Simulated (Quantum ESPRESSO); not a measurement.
# TiRh: equation of state with PBE

TiRh:

```
Rh Ti
1.0
     3.11520    0.00000    0.00000
     0.00000    3.11520    0.00000
     0.00000    0.00000    3.11520
Rh Ti
1 1
Direct
  0.00000 0.00000 0.00000
  0.50000 0.50000 0.50000
```

The cell comes from a database or a generator and needn't be the stable form of this composition.

* Program: Quantum ESPRESSO 7.5
* Task: equation of state
* Functional: PBE
* Potentials or basis: SSSP 1.3 efficiency PBE
* Cutoff: 816 eV
* Density cutoff: 5987 eV
* k mesh: 9 × 9 × 9
* Occupations: fermi-dirac, width 0.05 eV
* Spin: no spin polarisation

```json
{"Equilibrium volume": "15.03 Å³/atom", "Bulk modulus": "188 GPa", "Pressure derivative of the bulk modulus": "4.5"}
```

Energy against volume, from the lowest point:
```csv
volume (Å³/atom),energy (meV/atom)
14.209,28.84
14.511,10.92
14.813,1.61
15.116,0.00
15.418,5.36
15.720,16.84
16.023,33.92
```

All runs of the series together: 3.1 min on 1 thread of Arm Neoverse V2 (shared host).
